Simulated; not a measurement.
**ZnO (P6_3mc), random displacements**

Theory: DFT PBE, scalar-relativistic, plane waves, PAW. The runs took a 420 eV cutoff, a Γ-centred 12×12×6 mesh and Gaussian smearing (0.05 eV). No spin polarisation. Energies are free energies at this smearing, counted from the undisturbed cell; pressure is positive in compression.

Zero of the scan (as given, not relaxed at this level):

```
CELL_PARAMETERS angstrom
3.24940 0.00000 0.00000
-1.62470 2.81406 0.00000
0.00000 0.00000 5.20380
ATOMIC_POSITIONS crystal
Zn 0.33333 0.66667 0.00000
Zn 0.66667 0.33333 0.50000
O 0.33333 0.66667 0.38210
O 0.66667 0.33333 0.88210
```

The atoms are displaced (Å, in the unstrained cell):

```
atom ux uy uz
 Zn1   0.024  -0.210  -0.390
 Zn2   0.387   0.092   0.180
  O3  -0.148  -0.216   0.182
  O4  -0.264   0.334   0.028
```

Strain (Voigt, engineering shear): (0.0365, 0.0377, -0.0304, -0.0036, -0.0683, 0.0069).

Q: What are the energy change, the stress and the forces?

A: ΔE = 1636.7 meV/atom; stress (xx, yy, zz, yz, xz, xy; compression positive) (118.47, 16.89, 26.08, -11.54, -35.11, 7.04) GPa; gap on the mesh 0.88 eV.
| atom | Fx (eV/Å) | Fy | Fz |
| --- | --- | --- | --- |
| Zn1 | -16.07 | 4.75 | 4.72 |
| Zn2 | -14.10 | -7.66 | 4.72 |
| O3 | 13.55 | 7.73 | -7.52 |
| O4 | 16.62 | -4.82 | -1.93 |

Cost: 1 run of about 0.38 core-minutes, on Intel Xeon 6975P-C (Granite Rapids) (shared hosts).